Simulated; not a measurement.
# One structure type (Pm-3m), one member withheld

Level of theory: DFT, PBEsol, all-electron LAPW, scalar-relativistic.

All cells have space group Pm-3m and are held fixed (conventional cell and sites). Prototypes and MP cells are computed structures that needn't be known or stable phases of these compounds. Gaps are the smallest over the k mesh and a high-symmetry path; Bader charges come from PAW runs of the same cells. Semilocal functionals give too small gaps and can close them; gaps under 0.4 eV may also close off the mesh.

No spin–orbit coupling, which matters for the heavy atoms here.

LaPb3: a = 4.91 Å, b = 4.91 Å, c = 4.91 Å; La 1a (0.000 0.000 0.000), Pb 3c (0.000 0.500 0.500); 7×7×7 mesh, smearing 0.05 eV, COD 1538830, reported
YIn3: a = 4.60 Å, b = 4.60 Å, c = 4.60 Å; Y 1a (0.000 0.000 0.000), In 3c (0.000 0.500 0.500); 8×8×8 mesh, smearing 0.08 eV, COD 1539399, reported
YPb3: a = 4.82 Å, b = 4.82 Å, c = 4.82 Å; Y 1a (0.000 0.000 0.000), Pb 3c (0.000 0.500 0.500); 8×8×8 mesh, smearing 0.08 eV, COD 1523308, reported
La3In: a = 5.09 Å, b = 5.09 Å, c = 5.09 Å; La 3c (0.000 0.500 0.500), In 1a (0.000 0.000 0.000); 7×7×7 mesh, smearing 0.05 eV, COD 1538828, reported

| compound | P (GPa) | gap (eV) | Bader charges (e) |
| --- | --- | --- | --- |
| YIn3 | -1.3 | none | Y +1.32, In -0.44 |
| YPb3 | -0.5 | none | Y +1.39, Pb -0.46 |
| La3In | -2.6 | none | La +0.46, In -1.38 |

Problem. Predict the row of LaPb3 (no spin polarisation).

Solution. P (GPa): -0.8, gap (eV): none, Bader charges (e): La +1.20, Pb -0.40.

Cost: 8 timed runs behind this (inputs of 4 atoms) needed 23 s to 2.8 min of wall time each (median 48 s), on one thread of Arm Neoverse V1 or Arm Neoverse V2. Launch command: `dft run input.yaml --threads 1 --pin off --max-ram 4096MiB --backend cpu --events-out ev --progress --plain --runs-dir out`. The hosts were shared, so the times are rough. The program was a development build.
